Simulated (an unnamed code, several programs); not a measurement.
BaAlGeH (P3m1) from a database structure, relaxed with r2SCAN in the unnamed code (plane waves, PAW): space group P3m1 (No. 156), trigonal; a = 4.346 Å, c = 5.260 Å in the conventional setting, 21.52 Å³ an atom. Ba is surrounded by 3 H at 2.61 Å and 6 Ge at 3.46–3.82 Å; Al is surrounded by 1 H at 1.72 Å and 3 Ge at 2.55 Å; Ge is surrounded by 3 Al at 2.55 Å and 6 Ba at 3.46–3.82 Å; H is surrounded by 1 Al at 1.72 Å and 3 Ba at 2.61 Å. The cell was then scaled with its shape and fractional coordinates held, which makes it stiffer than a relaxed compression. No spin polarisation and no zero-point or thermal motion.

```csv
V (Å³/atom),E (meV/atom)
20.225,14.76
21.516,0.00
22.161,3.11
22.807,11.89
```

Question: Pass a cubic E = c₀ + c₁u + c₂u² + c₃u³, with u = V − 21.677 Å³, through these points.

Answer: c₀ = 0.19, c₁ = +2.449, c₂ = 7.695, c₃ = -0.6209 (meV and Å³).

Question: Where is the minimum, and what bulk modulus follows?

Answer: dE/du = 0 at u = -0.156, so V₀ = 21.52 Å³. B = V₀ d²E/dV² = 21.52 × (2c₂ + 6c₃u) = 21.52 × 15.972 = 344 meV/Å³, and 1 meV/Å³ is 0.16022 GPa: 55 GPa. A third-order Birch-Murnaghan fit to all five points gives 21.52 Å³ and 55 GPa.

Question: Predict the energy and the pressure at the withheld volume, 20.870 Å³.

Answer: With u = -0.807: E ≈ 3.55 meV and P = −dE/dV ≈ +1.79 GPa. The run gives 3.51 meV and, from its stress, +1.78 GPa.

Time and hardware: 5 of the runs behind this (r2SCAN single point; inputs of 4 atoms) took 4.8 to 5.2 s of wall time each (median 4.9 s), on 2 threads of Arm Neoverse V2. Launch command: `dft run input.yaml --threads 2 --pin off --max-ram 2764MiB --backend cpu --events-out ev --progress --plain --runs-dir out`. The hosts were shared with other jobs. The unnamed code was a development build.
